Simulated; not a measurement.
## WC: one atom moved over a plane

All numbers below come from DFT PBE, scalar-relativistic, plane waves, PAW. The runs took a 420 eV cutoff, a Γ-centred 18×18×16 mesh and Gaussian smearing (0.15 eV). Spin–orbit coupling is left out, which can shift energies with elements as heavy as these. No spin polarisation. Energies are free energies at this smearing, counted from the undisturbed cell; pressure is positive in compression.

Zero of the scan (as given, not relaxed at this level; it stands at 8.5 GPa):

```
CELL_PARAMETERS angstrom
2.90050 0.00000 0.00000
-1.45025 2.51191 0.00000
0.00000 0.00000 2.82900
ATOMIC_POSITIONS crystal
W 0.00000 0.00000 0.00000
C 0.66667 0.33333 0.50000
```

Atom 1 (W) is moved by p along (0.707, 0.707, 0.000) and q along (0.000, 0.000, 1.000) (Å), all else fixed. Points are written (p, q). At 8 GPa the given cell is far from its own equilibrium, so these figures belong to a strongly strained crystal.

Energy above the undisturbed cell in eV/cell (a dash: not computed):

```csv
p \ q,-0.300,-0.150,0.000,0.150,0.300
-0.300,1.48,?,0.63,?,1.48
-0.150,0.92,–,?,–,0.92
0.000,0.71,?,0.00,?,0.71
0.150,0.95,–,0.19,–,0.95
0.300,1.72,–,0.77,–,1.72
```

(1) Fill in the withheld energies.

## Answers

(1) (-0.300, -0.150): 0.84; (-0.300, 0.150): 0.84; (-0.150, 0.000): 0.17; (0.000, -0.150): 0.17; (0.000, 0.150): 0.17.

Run times: 12 of the runs behind this (PBE single point; inputs of 2 atoms) needed 7.7 to 93 s of wall time each (median 54 s), on one thread of Arm Neoverse V1. Launch command: `dft run input.yaml --threads 1 --pin off --max-ram 2560MiB --backend cpu --events-out ev --progress --plain --runs-dir out`. The hosts were shared with other jobs. The program was a development build.
